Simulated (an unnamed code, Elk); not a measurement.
**Where the states of BeTe lie**

```cif
data_structure
_symmetry_space_group_name_H-M 'P 1'
_symmetry_Int_Tables_number 1
_cell_length_a 3.9174
_cell_length_b 3.9174
_cell_length_c 3.9174
_cell_angle_alpha 60.000
_cell_angle_beta 60.000
_cell_angle_gamma 60.000
_cell_volume 42.51
loop_
_atom_site_label
_atom_site_type_symbol
_atom_site_fract_x
_atom_site_fract_y
_atom_site_fract_z
_atom_site_occupancy
Be1 Be 0.00000 0.00000 0.00000 1
Te1 Te 0.75000 0.75000 0.75000 1
```

The runs use the primitive cell with vectors (0.000, 2.770, 2.770), (2.770, 0.000, 2.770), (2.770, 2.770, 0.000) Å, to which the k mesh refers.

The cell is COD entry 9008838, as deposited and not checked against the literature; nothing was relaxed. It differs from other determinations.

Spin–orbit coupling is left out, though it moves levels of the heavy atoms by tenths of an eV or more.

Theory: Elk 11.2.3 with local patches, DFT, PBE, all-electron APW+lo, Dirac cores, scalar-relativistic bands.

Numerical set-up: a Γ-centred 9×9×9 k mesh, Fermi–Dirac smearing of 0.0272 eV, R·Kmax = 8 on the mean sphere radius, lmax = 10, no spin polarisation; the unnamed code's LAPW agrees with Elk's plain run of this crystal within 0.15 eV in the gap (where the two part, Elk's levels and gaps are left out).

States per eV and cell, averaged over 0.6 eV, from -5.6 to 3.5 eV, with energies (bin centres) from the valence-band top; empty bins are left out. The partial columns, the largest 5 alone, are parts inside the muffin-tin spheres by angular momentum, or the part between the spheres (interstitial), summed over atoms of an element.

```json
{"E (eV)": "-5.4", "total": "0.87", "interstitial": "0.49", "Te p": "0.27", "Be p": "0.02", "Be s": "0.08", "Te d": "0.00"}
{"E (eV)": "-4.8", "total": "1.47", "interstitial": "0.80", "Te p": "0.46", "Be p": "0.03", "Be s": "0.13", "Te d": "0.01"}
{"E (eV)": "-4.3", "total": "0.56", "interstitial": "0.29", "Te p": "0.19", "Be p": "0.02", "Be s": "0.03", "Te d": "0.00"}
{"E (eV)": "-3.7", "total": "1.04", "interstitial": "0.55", "Te p": "0.37", "Be p": "0.06", "Be s": "0.03", "Te d": "0.01"}
{"E (eV)": "-3.1", "total": "1.27", "interstitial": "0.65", "Te p": "0.48", "Be p": "0.09", "Be s": "0.03", "Te d": "0.01"}
{"E (eV)": "-2.5", "total": "1.64", "interstitial": "0.80", "Te p": "0.65", "Be p": "0.13", "Be s": "0.02", "Te d": "0.01"}
{"E (eV)": "-1.9", "total": "1.55", "interstitial": "0.72", "Te p": "0.66", "Be p": "0.13", "Be s": "0.01", "Te d": "0.01"}
{"E (eV)": "-1.4", "total": "1.24", "interstitial": "0.54", "Te p": "0.57", "Be p": "0.10", "Be s": "0.01", "Te d": "0.01"}
{"E (eV)": "-0.8", "total": "0.56", "interstitial": "0.23", "Te p": "0.27", "Be p": "0.04", "Be s": "0.00", "Te d": "0.01"}
{"E (eV)": "-0.2", "total": "0.13", "interstitial": "0.05", "Te p": "0.07", "Be p": "0.01", "Be s": "0.00", "Te d": "0.00"}
{"E (eV)": "2.1", "total": "0.10", "interstitial": "0.08", "Te p": "0.00", "Be p": "0.01", "Be s": "0.00", "Te d": "0.01"}
{"E (eV)": "2.7", "total": "0.45", "interstitial": "0.32", "Te p": "0.01", "Be p": "0.04", "Be s": "0.02", "Te d": "0.04"}
{"E (eV)": "3.3", "total": "1.26", "interstitial": "0.83", "Te p": "0.05", "Be p": "0.12", "Be s": "0.06", "Te d": "0.11"}
```

(1) Which of the resolved shells contributes most in the top eV of the valence band?

Answers

(1) Te p, with 49 % of all states there; Be p follows with 8 %.

Wall time of the runs with 2 atoms in the input: unnamed code, 20 s. They ran on one thread (processor not recorded). The unnamed code was a development build.
